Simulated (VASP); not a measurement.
SiRh:

```
Si Rh
1.0
     5.54853    0.00000    0.00000
     0.00000    3.08801    0.00000
     0.00000    0.00000    6.38820
Si Rh
4 4
Direct
  0.18388 0.25000 0.44357
  0.81612 0.75000 0.55643
  0.68388 0.25000 0.05643
  0.31612 0.75000 0.94357
  0.00210 0.25000 0.79725
  0.99790 0.75000 0.20275
  0.50210 0.25000 0.70275
  0.49790 0.75000 0.29725
```

The cell comes from a database or a generator and needn't be the stable form of this composition.

* Program: VASP 6.6.1
* Task: relaxation of cell and atoms
* Functional: PBE
* Potentials or basis: VASP PAW PBE potentials, release 64 (Si, Rh_pv)
* Cutoff: 600 eV
* k mesh: 8 × 12 × 6
* Occupations: methfessel-paxton, width 0.1 eV
* Spin: no spin polarisation

At the start: pressure 3.7 GPa; volume 13.68 Å³/atom.

Question: How do energy, volume and symmetry change on relaxing?

Answer: Over 10 steps the energy falls by 2.7 meV/atom and the volume is 13.91 Å³/atom (+1.7 %); space group Pnma (No. 62, to 0.05 Å).

The path:
| step | energy change (eV) | largest force (eV/Å) | pressure (GPa) | volume (Å³) |
| --- | --- | --- | --- | --- |
| 1 | 0.0000 | 0.1040 | 3.70 | 109.45 |
| 2 | 0.0419 | 0.1439 | -5.84 | 114.53 |
| 3 | -0.0212 | 0.0441 | -0.03 | 111.28 |
| 4 | -0.0212 | 0.0438 | 0.04 | 111.24 |
| 5 | -0.0215 | 0.0198 | 0.05 | 111.26 |
| 6 | -0.0216 | 0.0127 | 0.03 | 111.26 |
| 7 | -0.0216 | 0.0141 | 0.06 | 111.27 |
| 8 | -0.0216 | 0.0127 | 0.07 | 111.27 |
| 9 | -0.0216 | 0.0058 | -0.12 | 111.37 |
| 10 | -0.0216 | 0.0095 | -0.04 | 111.32 |

Final structure:
```cif
data_structure
_symmetry_space_group_name_H-M 'P 1'
_symmetry_Int_Tables_number 1
_cell_length_a 5.5834
_cell_length_b 3.1049
_cell_length_c 6.4213
_cell_angle_alpha 90.000
_cell_angle_beta 90.000
_cell_angle_gamma 90.000
_cell_volume 111.32
loop_
_atom_site_label
_atom_site_type_symbol
_atom_site_fract_x
_atom_site_fract_y
_atom_site_fract_z
_atom_site_occupancy
Si1 Si 0.18461 0.25000 0.44357 1
Si2 Si 0.81539 0.75000 0.55643 1
Si3 Si 0.68461 0.25000 0.05643 1
Si4 Si 0.31539 0.75000 0.94357 1
Rh1 Rh 0.00241 0.25000 0.79753 1
Rh2 Rh 0.99759 0.75000 0.20247 1
Rh3 Rh 0.50241 0.25000 0.70247 1
Rh4 Rh 0.49759 0.75000 0.29753 1
```

Cost: the PBE cell relaxation behind this (8 atoms in its input) took 27 min of wall time on 4 MPI ranks of Intel Xeon Platinum 8488C (Sapphire Rapids). Launch command: `mpirun -np 4 vasp_std > vasp.out`. The host was shared, so the time is rough.
